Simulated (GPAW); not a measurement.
# PbO (Litharge) (P4/nmm) in GPAW: single point with r2SCAN

Aim: the single point of PbO (Litharge) with r2SCAN.

Everything below comes from runs of GPAW 26.7.0. Logs are shortened: lines on timing, memory, paths and dates and some standing lists are left out, and cuts for length are marked. The log counts tension as positive stress, the text compression.

## Step 1: Starting point

It takes space group P4/nmm (No. 129, tetragonal). The conventional cell has a = 3.990 Å, b = 3.990 Å, c = 5.010 Å, α = 90.00°, β = 90.00°, γ = 90.00°. Pb (site symmetry 4mm) has 4 O at 2.33 Å as nearest neighbours. Around O (site symmetry -4m2) lie 4 Pb at 2.33 Å.

## Step 2: Single point, r2SCAN

Contents of run.py:

```python
from ase.dft.bandgap import bandgap
from ase.io import read, write
from ase.units import GPa
from gpaw import GPAW, PW

atoms = read('PbO.cif')

calc = GPAW(mode=PW(600),
            xc='MGGA_X_R2SCAN+MGGA_C_R2SCAN',
            kpts={'size': (6, 6, 5), 'gamma': True},
            occupations={'name': 'fermi-dirac', 'width': 0.05},
            nbands=33,
            maxiter=120,
            txt='gpaw.txt')
atoms.calc = calc
energy = atoms.get_potential_energy()
forces = atoms.get_forces()
stress = atoms.get_stress()
calc.write('gs.gpw')
write('result.traj', atoms)
print(f'Energy: {energy:.6f} eV')
print('Forces (eV/A):')
print(forces.round(4))
print('Stress (GPa):', (stress / GPa).round(3))
print('Fermi level:', round(calc.get_fermi_level(), 4), 'eV')
print(f'Gap: {bandgap(calc)[0]:.4f} eV, direct: {bandgap(calc, direct=True)[0]:.4f} eV')
```

Contents of PbO.cif:

```cif
data_PbO
_cell_length_a 3.99000000
_cell_length_b 3.99000000
_cell_length_c 5.01000000
_cell_angle_alpha 90.00000000
_cell_angle_beta 90.00000000
_cell_angle_gamma 90.00000000
_space_group_name_H-M_alt 'P4/nmm'
_space_group_name_Hall 'P 4ab 2ab -1ab'
_space_group_IT_number 129
loop_
_space_group_symop_operation_xyz
'x,y,z'
'-y+1/2,x+1/2,z'
'-x,-y,z'
'y+1/2,-x+1/2,z'
'x+1/2,-y+1/2,-z'
'-y,-x,-z'
'-x+1/2,y+1/2,-z'
'y,x,-z'
'-x+1/2,-y+1/2,-z'
'y,-x,-z'
'x+1/2,y+1/2,-z'
'-y,x,-z'
'-x,y,z'
'y+1/2,x+1/2,z'
'x,-y,z'
'-y+1/2,-x+1/2,z'
loop_
_atom_site_label
_atom_site_type_symbol
_atom_site_symmetry_multiplicity
_atom_site_Wyckoff_symbol
_atom_site_fract_x
_atom_site_fract_y
_atom_site_fract_z
_atom_site_occupancy
Pb1 Pb 2 c 0.5000000000 0.0000000000 0.7600000000 1
O1 O 2 a 0.5000000000 0.5000000000 0.0000000000 1
```

Potentials or basis: GPAW PAW data sets (gpaw-data 1.2.1), pw.

Run with:

```
$ OMP_NUM_THREADS=1 python run.py
```

gpaw.txt:

```text
__  _  _
 | _ |_)|_||  |
 |__||  | ||/\| - 26.7.0

Input parameters:
  mode=PW(ecut=600.0),
  kpts=MonkhorstPack(size=(6, 6, 5), gamma=True),
  maxiter=120,
  nbands=33,
  occupations=Occupations(name='fermi-dirac', width=0.05),
  xc=XC(name='MGGA_X_R2SCAN+MGGA_C_R2SCAN')

Diagonalizing LCAO Hamiltonian
Converting LCAO to pw mode
   .---------.
  /|         |
 * |         |
 | |  Pb     |
 | |         |
 | |         |
 |Pb---------.
 |/    O    /
 O---------*

Atoms  # Å, Bohr magnetons
|   | symbol |        x |        y |        z |    initial magnetic moments |
|---|--------|----------|----------|----------|-----------------------------|
| 0 |     Pb | 1.995000 | 0.000000 | 3.807600 | ( 0.0000,  0.0000,  0.0000) |
| 1 |     Pb | 0.000000 | 1.995000 | 1.202400 | ( 0.0000,  0.0000,  0.0000) |
| 2 |      O | 1.995000 | 1.995000 | 0.000000 | ( 0.0000,  0.0000,  0.0000) |
| 3 |      O | 0.000000 | 0.000000 | 0.000000 | ( 0.0000,  0.0000,  0.0000) |

Unit cell  # Å
| periodic |        x |        y |        z |  lengths |    angles |
|----------|----------|----------|----------|----------|-----------|
|      yes | 3.990000 | 0.000000 | 0.000000 | 3.990000 | 90.000000 |
|      yes | 0.000000 | 3.990000 | 0.000000 | 3.990000 | 90.000000 |
|      yes | 0.000000 | 0.000000 | 5.010000 | 5.010000 | 90.000000 |

Number of symmetries: 8
Symmetry operations  # r_c * U_cc + t_c -> r_c
|   | kind |            matrix            |
|---|------|------------------------------|
| 0 |  E   |  1, 0, 0,  0, 1, 0,  0, 0, 1 |
| 1 |  σ   |  1, 0, 0,  0,-1, 0,  0, 0, 1 |
| 2 |  C2  |  0, 1, 0,  1, 0, 0,  0, 0,-1 |
| 3 |  S4  |  0, 1, 0, -1, 0, 0,  0, 0,-1 |
| 4 |  S4  |  0,-1, 0,  1, 0, 0,  0, 0,-1 |
| 5 |  C2  |  0,-1, 0, -1, 0, 0,  0, 0,-1 |
| 6 |  σ   | -1, 0, 0,  0, 1, 0,  0, 0, 1 |
| 7 |  C2  | -1, 0, 0,  0,-1, 0,  0, 0, 1 |

BZ-sampling:
  Number of BZ points: 180
  Number of IBZ points: 30

  Monkhorst-Pack size: [6, 6, 5]
  Monkhorst-Pack shift: [0.08333333333333333, 0.08333333333333333, 0.0]

K-points  # in reciprocal-cell coordinates
|     |                                coordinates |     weight |
|-----|--------------------------------------------|------------|
|   0 | (  0.00000000,   0.00000000,   0.00000000) | 0.00555556 |
|   1 | (  0.00000000,   0.00000000,   0.20000000) | 0.01111111 |
|   2 | (  0.00000000,   0.00000000,   0.40000000) | 0.01111111 |
|   3 | (  0.16666667,   0.00000000,   0.00000000) | 0.02222222 |
|   4 | (  0.16666667,   0.00000000,   0.20000000) | 0.04444444 |
|   5 | (  0.16666667,   0.00000000,   0.40000000) | 0.04444444 |
|   6 | (  0.16666667,   0.16666667,   0.00000000) | 0.02222222 |
|   7 | (  0.16666667,   0.16666667,   0.20000000) | 0.04444444 |
|   8 | (  0.16666667,   0.16666667,   0.40000000) | 0.04444444 |
|   9 | (  0.33333333,   0.00000000,   0.00000000) | 0.02222222 |
| ... |                                            |            |
|  29 | (  0.50000000,   0.50000000,   0.40000000) | 0.01111111 |

Plane wave coefficients: 2692
Cutoff: 600.0 eV

Spin-components: 1 (collinear spins)
Bands:           33
Projectors:      22
Spin-degeneracy: 2
Datatype:        complex128

Parallelization:
  kpt:    1
  domain: 1
  band:   1

Density:
  Valence electrons: 40.0
  Components: 1
  Grid points: [24 24 30]
  Charge: 0.0  # |e|

Potential:
  Grid points: [24 24 30]

species:
  Pb:
    name:    Lead
    Z:       82.0
    valence: 14
    core:    68
    charge:  0.0  # [|e|]
    compensation charges:
      type: gauss
      rc: 0.38  # [Å]
      lmax: 2
    cutoffs:
      filter: 2.36  # [Å]
      core: 2.43  # [Å]
    projectors
    | kind |    occ | energy [eV] | rcut [Å] |
    |------|--------|-------------|----------|
    |   6s |  2.000 |     -11.969 |    1.259 |
    |   6p |  2.000 |      -3.506 |    1.275 |
    |   5d | 10.000 |     -21.211 |    1.217 |
    |    s |        |      15.243 |    1.259 |
    |    p |        |      23.705 |    1.275 |
    |    d |        |       6.001 |    1.217 |

    Using partial waves for Pb as LCAO basis

  O:
    name:    Oxygen
    Z:       8.0
    valence: 6
    core:    2
    charge:  0.0  # [|e|]
    compensation charges:
      type: gauss
      rc: 0.21  # [Å]
      lmax: 2
    cutoffs:
      filter: 1.17  # [Å]
      core: 0.83  # [Å]
    projectors
    | kind |    occ | energy [eV] | rcut [Å] |
    |------|--------|-------------|----------|
    |   2s |  2.000 |     -23.961 |    0.688 |
    |   2p |  4.000 |      -9.029 |    0.598 |
    |    s |        |       3.251 |    0.688 |
    |    p |        |      18.182 |    0.598 |
    |    d |        |       0.000 |    0.619 |

    Using partial waves for O as LCAO basis

Reference energy: -1138630.631331  # eV

eigensolver:
  PPCG
  Converge bands: occupied
  niter=2

density mixing:
  MSR1-Mixer
  Pratt-step length: 0.05
  Maximum mixing coefficient: 0.75
  Old densities: 10
  SVD Regularization: 0.005
  Good broyden scale: 1.0
  Trust region scale: 1.0
  Backstep threshold: 4.0
  History deletion threshold: 6.0
  Fourier metric: weight=20.0, sigma=0.015

occupation numbers:
  Fermi-Dirac:
    width: 0.0500  # eV

poisson solver:
  ecut: 4800.0  # eV

xc functional:
  name: MGGA_X_R2SCAN+MGGA_C_R2SCAN with 2 nearest neighbor stencil

convergence criteria:
- Maximum [total energy] change in last 3 cyles: 0.0005 eV / valence electron
- Maximum integral of absolute [dens]ity change: 0.0001 electrons / valence electron
- Maximum integral of absolute [eigenst]ate change: 4e-08 eV^2 / valence electron
maximum number of iterations: 120

SCF iterations
|iter     | |      energy | eigst |  dens |
|---------|-|-------------|-------|-------|
|iter:   1| |  -73.265938 | +0.13 |       |
|iter:   2| |  -60.874852 | -0.91 | -0.97 |
|iter:   3| |  -58.655827 | -0.38 | -1.01 |
|iter:   4| |  -58.459322 | -1.62 | -1.42 |
|iter:   5| |  -58.480362 | -2.59 | -1.70 |
|iter:   6| |  -58.479532 | -4.02 | -2.68 |
|iter:   7| |  -58.479831c| -4.61 | -2.98 |
|iter:   8| |  -58.479830c| -5.54 | -3.63 |
|iter:   9| |  -58.479828c| -6.69 | -4.15c|
|iter:  10| |  -58.479829c| -7.15 | -4.60c|
|iter:  11| |  -58.479830c| -7.47c| -4.88c|

Converged in 11 steps
Energy contributions relative to reference atoms: (reference = -1138630.631331)

Energy contributions:
  Kinetic:          57.684122
  Coulomb:         -54.811173
  Zero:             -0.085565
  External:          0.000000
  Xc:              -61.267214
  Entropy:          -0.000000
  Spinorbit:         0.000000
  ----------------------------
  Free energy:     -58.479830
  Extrapolated:    -58.479830

dipole moment: (-27.897016, -27.897016, -28.209908)  # |e|*Ang

Fermi level: 6.128
Eigenvalues  # (at kpt = [0.000, 0.000, 0.000])
| band index |      eig [eV] | occ [0-2] |
|------------|---------------|-----------|
|          0 |       -13.927 |     2.000 |
|        ... |               |           |
|         12 |        -1.803 |     2.000 |
|         13 |        -1.465 |     2.000 |
|         14 |         1.048 |     2.000 |
|         15 |         1.048 |     2.000 |
|         16 |         3.591 |     2.000 |
|         17 |         3.667 |     2.000 |
[... 8 lines left out ...]
|         26 |        13.230 |     0.000 |
|         27 |        14.019 |     0.000 |
|        ... |               |           |
|         32 |        22.473 |     0.000 |

Gap: 1.431 eV
Transition (v -> c):
  (s=0, k=0, n=19, [0.00, 0.00, 0.00]) -> (s=0, k=27, n=20, [0.50, 0.50, 0.00])
Direct/indirect transitions are different
Direct gap: 2.548 eV
Transition at: (s=0, k=27, n=19, [0.50, 0.50, 0.00])

Forces  # eV/Ang
|        x |       y |        z |
|----------|---------|----------|
|  0.00000 | 0.00000 |  0.41421 |  # Pb   0
|  0.00000 | 0.00000 | -0.41421 |  # Pb   1
| -0.00000 | 0.00000 |  0.00000 |  # O    2
| -0.00000 | 0.00000 |  0.00000 |  # O    3

Stress tensor  # eV/Ang^3
|        x |        y |        z |
|----------|----------|----------|
| 0.017651 | 0.000000 | 0.000000 |
| 0.000000 | 0.017651 | 0.000000 |
| 0.000000 | 0.000000 | 0.017969 |

# Writing to gs.gpw (mode='')
```

Run time: 72 s. Hardware: 1 thread of Intel Xeon 6975P-C (Granite Rapids), shared host; peak memory 0.34 GiB.

Results:

```yaml
Free_energy: -58.4798 eV
Pressure: -2.8 GPa
Largest_force: 0.414 eV/Å
Band_gap_on_the_k_mesh: 1.43 eV, indirect (least direct gap 2.55 eV)
```

Forces on the atoms (eV/Å):
```
Pb   0.000  0.000  0.414
Pb   0.000  0.000 -0.414
O    0.000  0.000  0.000
O    0.000  0.000  0.000
```

Caveat: the cutoff is short for stress and forces, so pressures can be off by a GPa or more; the PAW data sets were made with another functional, which shifts forces and pressure a little; spin-orbit coupling is left out, which as a rule narrows the gap of such compounds by several tenths of an eV; an odd mesh through Γ misses points on the zone boundary, where band edges often lie. r2SCAN opens gaps a little over a GGA but as a rule still falls short of measured ones.
